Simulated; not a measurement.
The system is YSb.

```
Sb Y
1.0
     0.00000    3.09500    3.09500
     3.09500    0.00000    3.09500
     3.09500    3.09500    0.00000
Sb Y
1 1
Direct
  0.00000 0.00000 0.00000
  0.50000 0.50000 0.50000
```

* Program: an electronic-structure code
* Task: relaxation of cell and atoms
* Functional: HSEsol
* Potentials or basis: built-in PAW
* Cutoff: 420 eV (not typed: the program's choice for these potentials)
* k mesh: 4 × 4 × 4
* Occupations: fermi-dirac, width 0.05 eV
* Spin: no spin polarisation

At the start: volume 29.65 Å³/atom.

Question: How do energy, volume and symmetry change on relaxing?

Answer: It ends after 5 steps and the volume is 28.82 Å³/atom (-2.8 %); space group Fm-3m (No. 225, to 0.05 Å).

The path:
| step | energy change (eV) | largest force (eV/Å) | volume (Å³) |
| --- | --- | --- | --- |
| 1 | 0.0000 | 0.0000 | 59.29 |
| 2 | -0.0021 | 0.0000 | 56.20 |
| 3 | -0.0100 | 0.0000 | 57.71 |
| 4 | -0.0100 | 0.0000 | 57.64 |
| 5 | -0.0098 | 0.0000 | 57.64 |

Final structure:
```
Sb Y
1.0
     0.00000    3.06603    3.06603
     3.06603    0.00000    3.06603
     3.06603    3.06603    0.00000
Sb Y
1 1
Direct
  0.00000 0.00000 0.00000
  0.50000 0.50000 0.50000
```

Caveat: the k mesh is coarse (spacing up to 0.44 Å⁻¹), so the values aren't converged, least of all with exact exchange; the plane-wave basis is chosen anew once the cell has moved, so the energies of steps on either side of that aren't comparable; the PAW data sets come from PBE, with cores solved anew for the run's functional, which leaves a small shift of forces and pressure.

Run time: a run of the HSEsol cell relaxation behind this (2 atoms in its input) took 68 s of wall time on 2 threads of Intel Xeon Platinum 8259CL (Skylake/Cascade Lake), with a peak memory of 0.93 GiB. The command was `dft run input.yaml --threads 2 --pin off --max-ram 5632MiB --backend cpu --events-out ev --progress --plain --runs-dir out`. The host was shared, so the time is rough. The program was a development build.
